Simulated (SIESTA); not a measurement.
**PbO under changes of volume**

One of the cells (19.458 Å³/atom); the others are scaled copies at fixed shape and fractional positions:

```
Pb O
1.0
     5.91492    0.00000    0.00000
     0.00000    5.51227    0.00000
     0.00000    0.00000    4.77441
Pb O
4 4
Direct
  0.76900 0.51400 0.25000
  0.23100 0.48600 0.75000
  0.76900 0.98600 0.75000
  0.23100 0.01400 0.25000
  0.13200 0.58200 0.25000
  0.86800 0.41800 0.75000
  0.13200 0.91800 0.75000
  0.86800 0.08200 0.25000
```

```yaml
Program: SIESTA 5.4.2
Functional: PBE
Potentials_or_basis: PseudoDojo 0.4 standard (PBE files)
Basis: DZP (energy shift 0.003 Ry; two zetas on semicore shells)
Grid_cutoff: 800 Ry
Energy_shift: 0.003 Ry
k_mesh: 5 × 5 × 6
Occupations: fermi-dirac, width 0.05 eV
Spin: no spin polarisation
```

```csv
volume (Å³/atom),energy over the lowest point (meV/atom),pressure (GPa),gap on the mesh (eV),largest force (eV/Å)
17.932,?,?,?,?
18.314,47.28,9.2,1.94,1.704
18.695,28.19,6.9,1.93,1.419
19.458,5.38,2.8,1.88,1.145
19.840,0.77,1.1,1.86,1.033
20.222,0.00,-0.4,1.83,0.950
```

Task: What does the run at 17.932 Å³/atom give?

Result: Energy over the lowest point 72.24 meV/atom; pressure 11.8 GPa; gap on the mesh 1.94 eV; largest force 2.043 eV/Å.

Worked out: A Birch-Murnaghan fit of order 3 (a polynomial in V^(-2/3)) to the other rows has its minimum at 20.11 Å³/atom with B0 = V·E''(V) = 80 GPa and B' = 4.4 at fixed shape and positions, which overstates the stiffness. It gives 72.38 meV/atom at 17.932 Å³/atom, against the run's 72.24, and -dE/dV = 11.9 GPa, against 11.8. A straight line through the other rows of the gap, of slope -1.12 eV per unit of ln V, extrapolates to 1.97 eV, against the run's 1.94.

Energies are extrapolated to zero smearing.

Caveats: spin-orbit coupling is left out, which as a rule narrows the gap of such compounds by several tenths of an eV; an odd mesh through Γ misses points on the zone boundary, where band edges often lie; the cell's inner coordinates are idealised or old, which leaves forces on the atoms; the basis of atomic orbitals isn't converged, which shifts pressures, moduli and gaps.

Run times: 6 timed runs behind this (PBE single point; inputs of 8 atoms) needed 3.4 to 3.6 min of wall time each (median 3.5 min), on one thread of Arm Neoverse V2. Launch command of the longest: `siesta < PbO.fdf > PbO.out 2>&1`. The hosts were shared with other jobs, which can slow a run.
